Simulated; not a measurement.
**How ZrGa3 stores the work of compression**

The calculation used DFT PBEsol, scalar-relativistic, plane waves, PAW. Run with 420 eV cutoff, 14×14×14 k-mesh, Gaussian smearing of 0.10 eV, no spin polarisation.

Reference structure (relaxed):

```
CELL_PARAMETERS angstrom
-1.93090 1.93090 4.51887
1.93090 -1.93090 4.51887
1.93090 1.93090 -4.51887
ATOMIC_POSITIONS crystal
Zr 0.00000 0.00000 0.00000
Ga 0.50000 0.50000 0.00000
Ga 0.75000 0.25000 0.50000
Ga 0.25000 0.75000 0.50000
```

Cell and atoms were relaxed at each target pressure within the start's symmetry (I4/mmm), at zero temperature; other phases can be more stable under pressure. H = E + PV with P the target; E is the free energy at the smearing used, whose derivative the pressure is, per atom and counted from zero pressure. The mesh named is that at zero pressure; some other pressures ran on another.

| P (GPa) | V (Å³/atom) | E − E0 (meV) | H − H0 (meV) |
| --- | --- | --- | --- |
| 0 | 16.848 | 0.0 | 0.0 |
| 2 | 16.556 | 1.8 | 208.5 |
| 5 | 16.167 | 10.2 | 514.7 |
| 10 | 15.610 | 36.0 | 1010.3 |
| 20 | 14.731 | 117.3 | 1956.3 |
| 40 | 13.506 | 341.7 | 3713.6 |

Problem. Thermodynamics gives dH/dP = V along a relaxed path. Integrate V over P by the trapezoid rule and compare with the computed enthalpies.

Solution. With 1 eV/Å³ = 160.22 GPa, each step adds the mean volume times ΔP / 160.22:
```
P (GPa)  ∫V dP (meV) H − H0 (meV) difference (meV)
      2        208.5         208.5               0.0
      5        514.8         514.7               0.1
     10       1010.7        1010.3               0.4
     20       1957.6        1956.3               1.3
     40       3720.0        3713.6               6.4
```

V(P) curves upward, so the trapezoid rule runs high; integrating a smooth curve through the same points (P as a polynomial of degree 4 in ln V) puts that excess at about 7.1 meV at 40 GPa, against the 6.4 meV found.

Problem. At 40 GPa, how much of the enthalpy change is stored energy and how much is the PV term?

Solution. E rises by 342 meV/atom and PV is 40 × 13.506 / 160.22 = 3372 meV/atom, so PV makes 91 % of ΔH. So between rival structures at high pressure a small difference in volume can outweigh the difference in energy: 1 % of this volume is worth 33.7 meV/atom at this pressure.

Problem. What bulk modulus do the lowest pressures give?

Solution. From the pressures that the runs reached, -2.00 GPa (17.171 Å³) and 2.01 GPa (16.556 Å³), B = −ΔP/Δln V = 4.01 / 0.0365 = 110 GPa, a mean over that range.

Timing: 7 of the runs behind this (inputs of 4 atoms) took 90 s to 3.2 min of wall time each (median 97 s), on one thread of Arm Neoverse V2. Of these: PBEsol cell relaxation, 3.2 min. Launch command of the longest: `dft run input.yaml --threads 1 --pin off --max-ram 3072MiB --backend cpu --events-out ev --progress --plain --runs-dir out`. The hosts were shared with other jobs. The program was a development build.
